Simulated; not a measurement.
# ZnSiP2 (I-42d) in the unnamed code: a series of runs, part 2 of 2

The unnamed code. Earlier steps stand in the parts before.

## (3) Relaxation of cell and atoms, PBE

input.yaml reads:

```yaml
crystal:
  lattice:
    - [-2.6867032364, 2.6867032364, 5.2300306318]
    - [2.6867032364, -2.6867032364, 5.2300306318]
    - [2.6867032364, 2.6867032364, -5.2300306318]
  atoms:
    - { symbol: Zn, position: [0.75, 0.25, 0.5] }
    - { symbol: Zn, position: [0.0, 0.0, 0.0] }
    - { symbol: P, position: [0.1423012, 0.625, 0.0173012] }
    - { symbol: P, position: [0.6076988, 0.125, 0.9826988] }
    - { symbol: P, position: [0.875, 0.8576988, 0.4826988] }
    - { symbol: P, position: [0.375, 0.3923012, 0.5173012] }
    - { symbol: Si, position: [0.25, 0.75, 0.5] }
    - { symbol: Si, position: [0.5, 0.5, 0.0] }
hamiltonian:
  xc: pbe
  pseudopotentials: { kind: paw, level: accurate }
kpoints:
  mp_grid: { grid: [7, 7, 7] }
scf:
  occupations: { method: fermi_dirac, width: 0.05 }
output:
  forces: true
  stress: true
  eigenvalues: true
  write_density: true
  write_potential: true
  elf: true
  volumetric_format: npy
relax:
  f_tol: 0.01
  max_steps: 40
  cell: { stress_tol: 0.05 }
```

Potentials or basis: unnamed-code PAW earlier set.

The run is started by

```
> dft run input.yaml --threads 4 --pin off --max-ram 11264MiB --backend cpu --events-out ev --progress --plain --runs-dir out
```

Standard output:

```text
Warning: P, Si: the frozen core of the record relaxes in the run; the density that this induces, of no net charge, counts in the energy, the forces and the stress and is in none of the fields that output.write_density writes, but for the moments of the core's response to a field; where the core is relaxed in the converged state, core_induced_density.tsv beside their files holds, by atom and radius, the spherical part of it alone, to first order, the core's and, with some records, what their partial waves miss of the valence's (output.write_density, Limitations, says what it leaves out); compare the fields only with those of runs on the same records
Warning: RAYON_NUM_THREADS=4 ignored (pool sized by the plan → 4); use --threads N
Engine: dft, aarch64-unknown-linux-gnu
Pseudopotentials: kind: paw, level: accurate
Pseudopotential: Zn, paw, valence charge 20, recommended cutoff 800 eV (high), Zn.paw
Pseudopotential: P, paw, valence charge 5, recommended cutoff 510 eV (normal), P.paw#accurate
Pseudopotential: Si, paw, valence charge 4, recommended cutoff 420 eV (normal), Si.paw#accurate
Functional definition: PBE
  parameter kappa = 0.804
  parameter beta = 0.06672455060314922
  exchange = pbe_x(kappa = kappa, mu = beta*pi^2/3)
  correlation = pbe_c(beta = beta)
Crystal: 8 atoms, lattice volume = 151.009 Å³
Basis set: ecut = 800 eV, 7745 PW (Γ), exchange–correlation on 120×120×120 points (8 copies of the dense FFT grid, shifted against one another)
Bands: 42, of which v1, the nominal top of the filled ones, is band 34 counted from 1 (33 counted from 0)
Symmetry: 8 space group operations
Space group: I-42d (ITA 122), of the structure as read, at distance tolerance 5.3e-5 Å
k-points: 40 of 343 (time reversal used)
Non-local potential: Zn, projectors of the file, l = 0: 3, l = 1: 3, l = 2: 3, l = 3: 1
Non-local potential: P, projectors of the file, l = 0: 3, l = 1: 3, l = 2: 2, l = 3: 1
Non-local potential: Si, projectors of the file, l = 0: 3, l = 1: 3, l = 2: 2, l = 3: 1, l = 4: 1
PAW form: soft (Blöchl's): semilocal exchange-correlation on the pseudo side does not see the compensation charge
PAW one-centre angular grid: Zn, 590 points (default); XC on 64 Gauss nodes
PAW one-centre angular grid: P, 194 points (default); XC on 64 Gauss nodes
PAW one-centre angular grid: Si, 194 points (default); XC on 64 Gauss nodes
Initial density: superposition of atomic densities (chi_scale 0.1, normalization cell, long waves kept (reshape's long-wave potential 0.02 eV rms))
Initial wavefunctions: pseudopotential atomic-orbital guess
Functional: x = pbe(κ = 0.804, μ = 0.2195149727645171), c = pbe(β = 0.06672455060314922)
SCF iter   1: F=—  HF=-19263.837605 eV  |F-HF|=—  |Δ(HF+E_count)|=         —  Δρ=4.40e-2  dr2=2.65e0  ethr=3.10e-3  ⟨swp⟩=7.7  Hψ=7147  notcnv=0
preconditioner: auto → Resta (q_TF=auto, 2.389 Å⁻¹)  ε∞=6.1  [insulator: Δε(μ)=1.662 eV  Ē_g=9.623 eV  σ=0.050 eV  W_gap=1.00  n_scr=34 (ndim 8)  ℏωp=21.8 eV  f_vac=0.000  D(μ)=0.00/eV (n_scr^D=0)  ε∞_Penn≈6.1]
SCF iter   2: F=—  HF=-19263.400699 eV  |F-HF|=—  |Δ(HF+E_count)|=   4.37e-1  Δρ=2.50e-2  dr2=8.28e-1  ethr=3.10e-3  ⟨swp⟩=3.0  Hψ=3078  notcnv=0  defer=100
SCF iter   3: F=—  HF=-19263.391801 eV  |F-HF|=—  |Δ(HF+E_count)|=   8.90e-3  Δρ=2.35e-2  dr2=4.13e-1  ethr=1.22e-3  ⟨swp⟩=2.0  Hψ=3080  notcnv=0  defer=100
SCF iter   4: F=—  HF=-19263.243123 eV  |F-HF|=—  |Δ(HF+E_count)|=   1.49e-1  Δρ=2.98e-3  dr2=1.32e-2  ethr=6.08e-4  ⟨swp⟩=2.0  Hψ=3500  notcnv=0  defer=100
SCF iter   5: F=—  HF=-19263.248742 eV  |F-HF|=—  |Δ(HF+E_count)|=   5.62e-3  Δρ=9.00e-4  dr2=1.35e-3  ethr=1.94e-5  ⟨swp⟩=2.9  Hψ=2702  notcnv=0  defer=100
SCF iter   6: F=—  HF=-19263.250586 eV  |F-HF|=—  |Δ(HF+E_count)|=   1.84e-3  Δρ=1.68e-4  dr2=2.59e-5  ethr=1.99e-6  ⟨swp⟩=2.0  Hψ=2620  notcnv=0  defer=100
SCF iter   7: F=—  HF=-19263.250572 eV  |F-HF|=—  |Δ(HF+E_count)|=   1.45e-5  Δρ=1.96e-5  dr2=4.66e-7  ethr=3.81e-8  ⟨swp⟩=2.0  Hψ=2620  notcnv=0  defer=100
SCF iter   8: F=-19263.250573 eV  HF=-19263.250573 eV  |F-HF|=5.15e-8  |Δ(HF+E_count)|=   1.37e-6  Δρ=7.06e-6  dr2=5.90e-8  ethr=1.47e-10  ⟨swp⟩=15.2  Hψ=12597  notcnv=0
[... 41 lines left out ...]
SCF converged after 6 iterations
Free energy (F): -19263.275458 eV
Harris-Foulkes:  -19263.275458 eV  (|F-HF|=1.46e-11)
Internal energy: -19263.275458 eV  (E = F + TS)
E sigma→0 (E₀):  -19263.275458 eV
Entropy (-TS):   -0.000000 eV (-0.000 meV/atom)
Fermi energy:    7.820261 eV
--- Per-component energies (eV) ---
  E_band       = -1270.321272
  E_kinetic    = 1447.571997
  E_local      = -16598.014077  (includes V_loc(G=0)·N_el)
  E_nonlocal   = 2052.724994
  E_hartree    = 6700.549509
  E_xc         = -954.447934
  E_vxc        = -715.328982  (∫ρ·V_xc dr)
  E_paw        = -6386.951903  (= ΣΔE_a, less E_core_relax)
  E_vpaw       = -858.374383  (= ΣTr[D̂ρ^β], less what the cores' own moments, if any, meet on the grid)
  E_core_relax = -0.004723  (the energy of the cores' relaxation)
  E_aug_tail   = 0.000116  (compensation charges beyond the density's cutoff)
  E_ewald      = -5524.703437
  E_smearing   = -0.000000  (= −TS)
  E_closure    = 0.000000  (closes the sum)
  Σ components = -19263.275458   (vs F -19263.275458, Δ=0.00e0)
--- Forces (eV/Å), atoms counted from 1 ---
  atom   1  Zn     0.00000000    -0.00000000    -0.00000000
  atom   2  Zn    -0.00000000     0.00000000     0.00000000
  atom   3  P      0.00000000     0.00260547    -0.00000000
  atom   4  P      0.00000000    -0.00260547    -0.00000000
  atom   5  P     -0.00260547     0.00000000    -0.00000000
  atom   6  P      0.00260547    -0.00000000    -0.00000000
  atom   7  Si     0.00000000     0.00000000     0.00000000
  atom   8  Si     0.00000000    -0.00000000     0.00000000
  max |Σ_I F_I| component: 5.55e-17 eV/Å
--- Stress (GPa, compression-positive) ---
        0.030178      -0.000000      -0.000000
        0.000000       0.030178      -0.000000
        0.000000      -0.000000       0.034485
  P = ⅓ Tr σ = 0.0316 GPa (0.316 kbar)
--- Band table (eV; the first three rows and the last of 40) ---
  k-point 0: bands = ["-118.3451", "-118.3451", "-72.5135", "-72.5134", "-72.4941", "-72.4941", "-72.4941", "-72.4941", "-5.7464", "-2.8848", "-2.8796", "-2.8796", "-1.3571", "0.4588", "0.5133", "0.5133", "0.5274", "0.6440", "0.6665", "0.6671", "0.7785", "0.7873", "0.7873", "0.9701", "2.4912", "2.8939", "2.8939", "3.2044", "3.7183", "4.8734", "4.8734", "7.0232", "7.0232", "7.1533", "8.5087", "9.0641", "9.5717", "10.4358", "10.4358", "10.6223", "11.9476", "11.9476"]
  k-point 1: bands = ["-118.3451", "-118.3451", "-72.5135", "-72.5134", "-72.4941", "-72.4941", "-72.4941", "-72.4941", "-5.6070", "-3.1626", "-3.0272", "-2.8945", "-1.1089", "0.3646", "0.4700", "0.5104", "0.5506", "0.6015", "0.6222", "0.6985", "0.7207", "0.8017", "0.8254", "1.0777", "2.3775", "2.9789", "3.0277", "3.5958", "3.7339", "4.7967", "5.1069", "5.9535", "6.6714", "6.9665", "8.8620", "9.9579", "10.0582", "10.4420", "10.7580", "11.1788", "11.4629", "11.5287"]
  k-point 2: bands = ["-118.3451", "-118.3451", "-72.5135", "-72.5134", "-72.4941", "-72.4941", "-72.4941", "-72.4941", "-5.2172", "-3.6614", "-3.2901", "-3.0015", "-0.6410", "0.2039", "0.4788", "0.5062", "0.5692", "0.5754", "0.5958", "0.6680", "0.7165", "0.7589", "0.8512", "0.9340", "2.0396", "2.7570", "3.8029", "3.9541", "4.5160", "4.5371", "5.3583", "5.5665", "6.0441", "6.8041", "9.3341", "9.9404", "10.1511", "10.9162", "11.1100", "11.2710", "11.7826", "11.8192"]
  k-point 39: bands = ["-118.3451", "-118.3451", "-72.5134", "-72.5134", "-72.4941", "-72.4941", "-72.4941", "-72.4941", "-4.7567", "-4.7157", "-3.1081", "-2.9153", "-0.1097", "-0.0558", "0.4883", "0.5122", "0.5536", "0.5749", "0.6302", "0.6615", "0.6974", "0.7310", "0.9287", "1.2241", "3.1527", "3.1603", "3.5433", "3.7263", "4.6361", "4.9665", "5.1403", "5.6115", "5.7969", "6.1916", "8.5606", "8.9827", "9.2328", "9.2920", "10.1028", "10.1686", "11.1629", "11.2124"]
--- Relaxed structure (3 steps of the walk, 3 accepted, 1 SCFs on fresh bases) ---
  F+E_penalty+E_count = -19263.27545836 eV   max|allowed force component| = 2.605e-3 eV/Å   (the final SCF, on the basis selected at the relaxed cell)
  cell:  # Å, volume = 154.6558 Å³
    - [-2.708881272788104, 2.708881272788104, 5.2689778571972825]
    - [2.708881272788104, -2.708881272788104, 5.2689778571972825]
    - [2.708881272788104, 2.708881272788104, -5.2689778571972825]
  atoms:
    - { symbol: Zn, position: [0.7500000000000001, 0.24999999999999997, 0.5000000000000001] }
    - { symbol: Zn, position: [3.126038668250138e-34, 1.2610740714173555e-21, 1.2610740714176601e-21] }
    - { symbol: P, position: [0.14221243457507368, 0.625, 0.017212434575073682] }
    - { symbol: P, position: [0.6077875654249261, 0.12499999999999992, 0.9827875654249262] }
    - { symbol: P, position: [0.8750000000000001, 0.8577875654249263, 0.48278756542492623] }
    - { symbol: P, position: [0.37500000000000006, 0.3922124345750737, 0.5172124345750737] }
    - { symbol: Si, position: [0.24999999999999997, 0.7500000000000001, 0.5000000000000001] }
    - { symbol: Si, position: [0.5, 0.5, 1.2610740714164451e-21] }
```

Run time: 1.7 min. Hardware: 4 threads of Arm Neoverse V1, shared host; peak memory 1.2 GiB.

What came out:

```
Free energy                            : -19263.2755 eV
Relaxed volume                         : 19.33 Å³/atom
Relaxed cell                           : a = 6.514 Å, b = 6.514 Å, c = 6.514 Å, α = 130.86°, β = 130.86°, γ = 72.04°
Space group after relaxing (to 0.05 Å) : I-42d (No. 122)
Energy gained by relaxing              : 3.1 meV/atom
Ionic steps                            : 4
Pressure after relaxing                : 0.0 GPa
Band gap on the k mesh                 : 1.36 eV, direct
```

Forces in eV/Å, atoms in the order of the input:
```
Zn   0.000  0.000  0.000
Zn   0.000  0.000  0.000
P    0.000  0.003  0.000
P    0.000 -0.003  0.000
P   -0.003  0.000  0.000
P    0.003  0.000  0.000
Si   0.000  0.000  0.000
Si   0.000  0.000  0.000
```

Step by step:
```csv
step,energy change (eV),largest force (eV/Å),volume (Å³)
1,0.0000,0.0564,151.01
2,-0.0218,0.0130,153.40
3,-0.0249,0.0025,154.66
4,-0.0249,0.0026,154.66
```

Final structure:
```xyz
8
Lattice="-2.7089 2.7089 5.2690 2.7089 -2.7089 5.2690 2.7089 2.7089 -5.2690" Properties=species:S:1:pos:R:3 pbc="T T T"
Zn    0.0000    2.7089    2.6345
Zn    0.0000    0.0000    0.0000
P     1.3544   -1.2612    3.9517
P     1.3544    3.9701   -1.3172
P     1.2612    1.3544    6.5862
P     1.4477    1.3544    1.3172
Si    2.7089    0.0000    2.6345
Si    0.0000    0.0000    5.2690
```

Levels at points of the mesh, in eV from the valence-band top:
| k point | band 30 | band 31 | band 32 | band 33 | band 34 | band 35 | band 36 | band 37 | band 38 | band 39 |
| --- | --- | --- | --- | --- | --- | --- | --- | --- | --- | --- |
| (0.00, 0.00, 0.00) | -2.28 | -2.28 | -0.13 | -0.13 | 0.00 | 1.36 | 1.91 | 2.42 | 3.28 | 3.28 |

Caveat: odd divisions of the mesh miss points on the zone boundary, where band edges often lie, so the gap on the mesh can be too wide; the plane-wave basis is chosen anew once the cell has moved, so the energies of steps on either side of that aren't comparable.

## (4) Relaxation of cell and atoms, PBE

input.yaml: that of step 3 with these lines changed.

```diff
@@ -16,3 +16,3 @@
   xc: pbe
-  pseudopotentials: { kind: paw, level: accurate }
+  pseudopotentials: { kind: paw, source: jth }
 kpoints:
@@ -25,6 +25,2 @@
   eigenvalues: true
-  write_density: true
-  write_potential: true
-  elf: true
-  volumetric_format: npy
 relax:
```

Potentials or basis: JTH PAW.

The run is started by

```
> dft run input.yaml --threads 4 --pin off --max-ram 11264MiB --backend cpu --events-out ev --progress --plain --runs-dir out
```

Standard output:

```text
Warning: the checks of this Zn dataset prove no rule for summing its radial tables, as where they were carried onto another mesh than they were made on, and Gregory's rule is taken, under which a leading mesh point left out moves its sums only by what lay on the interval it spanned. That does not make them correct, and they differ from Quantum ESPRESSO's on this file; a re-export a fraction of a mesh step off can move them. hamiltonian.pseudopotentials.radial_quadrature: simpson_from_first_knot sums it by `pw.x`'s rule; on a PAW file no value gives `pw.x`'s numbers. What more to know: hamiltonian.pseudopotentials.radial_quadrature, in the input reference
Warning: the checks of this P dataset prove no rule for summing its radial tables, as where they were carried onto another mesh than they were made on, and Gregory's rule is taken, under which a leading mesh point left out moves its sums only by what lay on the interval it spanned. That does not make them correct, and they differ from Quantum ESPRESSO's on this file; a re-export a fraction of a mesh step off can move them. hamiltonian.pseudopotentials.radial_quadrature: simpson_from_first_knot sums it by `pw.x`'s rule; on a PAW file no value gives `pw.x`'s numbers. What more to know: hamiltonian.pseudopotentials.radial_quadrature, in the input reference
Warning: the checks of this Si dataset prove no rule for summing its radial tables, as where they were carried onto another mesh than they were made on, and Gregory's rule is taken, under which a leading mesh point left out moves its sums only by what lay on the interval it spanned. That does not make them correct, and they differ from Quantum ESPRESSO's on this file; a re-export a fraction of a mesh step off can move them. hamiltonian.pseudopotentials.radial_quadrature: simpson_from_first_knot sums it by `pw.x`'s rule; on a PAW file no value gives `pw.x`'s numbers. What more to know: hamiltonian.pseudopotentials.radial_quadrature, in the input reference
Warning: RAYON_NUM_THREADS=4 ignored (pool sized by the plan → 4); use --threads N
[... 2 set-up lines as earlier in the session ...]
[... 123 lines left out ...]
  atoms:
    - { symbol: Zn, position: [0.75, 0.24999999999999994, 0.49999999999999994] }
    - { symbol: Zn, position: [-1.2610740714170115e-21, 2.5221481428347515e-21, 1.2610740714177055e-21] }
    - { symbol: P, position: [0.14225101561141057, 0.625, 0.017251015611410542] }
    - { symbol: P, position: [0.6077489843885894, 0.12499999999999992, 0.9827489843885893] }
    - { symbol: P, position: [0.8750000000000001, 0.8577489843885895, 0.4827489843885893] }
    - { symbol: P, position: [0.375, 0.3922510156114105, 0.5172510156114105] }
    - { symbol: Si, position: [0.24999999999999994, 0.75, 0.49999999999999994] }
    - { symbol: Si, position: [0.49999999999999994, 0.49999999999999994, 1.2610740714164752e-21] }
```

Wall time 2.1 min (4 threads of Arm Neoverse V1, shared host); peak memory 1.6 GiB.

What came out:

```
Free energy                            : -10931.4884 eV
Relaxed volume                         : 19.32 Å³/atom
Relaxed cell                           : a = 6.513 Å, b = 6.513 Å, c = 6.513 Å, α = 130.86°, β = 130.86°, γ = 72.04°
Space group after relaxing (to 0.05 Å) : I-42d (No. 122)
Energy gained by relaxing              : 3.0 meV/atom
Ionic steps                            : 4
Pressure after relaxing                : 0.0 GPa
Band gap on the k mesh                 : 1.36 eV, direct
```

Forces in eV/Å, atoms in the order of the input:
```
Zn   0.000  0.000  0.000
Zn   0.000  0.000  0.000
P    0.000  0.003  0.000
P    0.000 -0.003  0.000
P   -0.003  0.000  0.000
P    0.003  0.000  0.000
Si   0.000  0.000  0.000
Si   0.000  0.000  0.000
```

Step by step:
| step | energy change (eV) | largest force (eV/Å) | volume (Å³) |
| --- | --- | --- | --- |
| 1 | 0.0000 | 0.0519 | 151.01 |
| 2 | -0.0207 | 0.0119 | 153.34 |
| 3 | -0.0236 | 0.0026 | 154.57 |
| 4 | -0.0237 | 0.0026 | 154.57 |

Final structure:
```xyz
8
Lattice="-2.7084 2.7084 5.2678 2.7084 -2.7084 5.2678 2.7084 2.7084 -5.2678" Properties=species:S:1:pos:R:3 pbc="T T T"
Zn    0.0000    2.7084    2.6339
Zn    0.0000    0.0000    0.0000
P     1.3542   -1.2608    3.9509
P     1.3542    3.9691   -1.3170
P     1.2608    1.3542    6.5848
P     1.4476    1.3542    1.3170
Si    2.7084    0.0000    2.6339
Si    0.0000    0.0000    5.2678
```

Levels at points of the mesh, in eV from the valence-band top:
```tsv
k point	band 24	band 25	band 26	band 27	band 28	band 29
(0.00, 0.00, 0.00)	-0.13	-0.13	0.00	1.36	1.91	2.41
```

Caveat: odd divisions of the mesh miss points on the zone boundary, where band edges often lie, so the gap on the mesh can be too wide; the plane-wave basis is chosen anew once the cell has moved, so the energies of steps on either side of that aren't comparable. As with any semilocal functional, this PBE gap is likely too small.

## (5) Summary

| potentials or basis | cutoff (eV) | gap on the mesh (eV) | pressure (GPa) | relaxed volume (Å³/atom) |
| --- | --- | --- | --- | --- |
| unnamed-code PAW | 420 | 1.36 | 0.0 | 19.33 |
| unnamed-code PAW earlier set | 800 | 1.36 | 0.0 | 19.33 |
| JTH PAW | 1080 | 1.36 | 0.0 | 19.32 |

Alike in all rows: task relaxation of cell and atoms; level PBE; no spin polarisation; cell relaxed; k mesh 7 × 7 × 7; smearing fermi-dirac 0.05 eV.

Caveats: odd divisions of the mesh miss points on the zone boundary, where band edges often lie, so the gap on the mesh can be too wide; the plane-wave basis is chosen anew once the cell has moved, so the energies of steps on either side of that aren't comparable.

Total energies depend on the potentials used, so only differences within one code and one set of settings carry meaning.
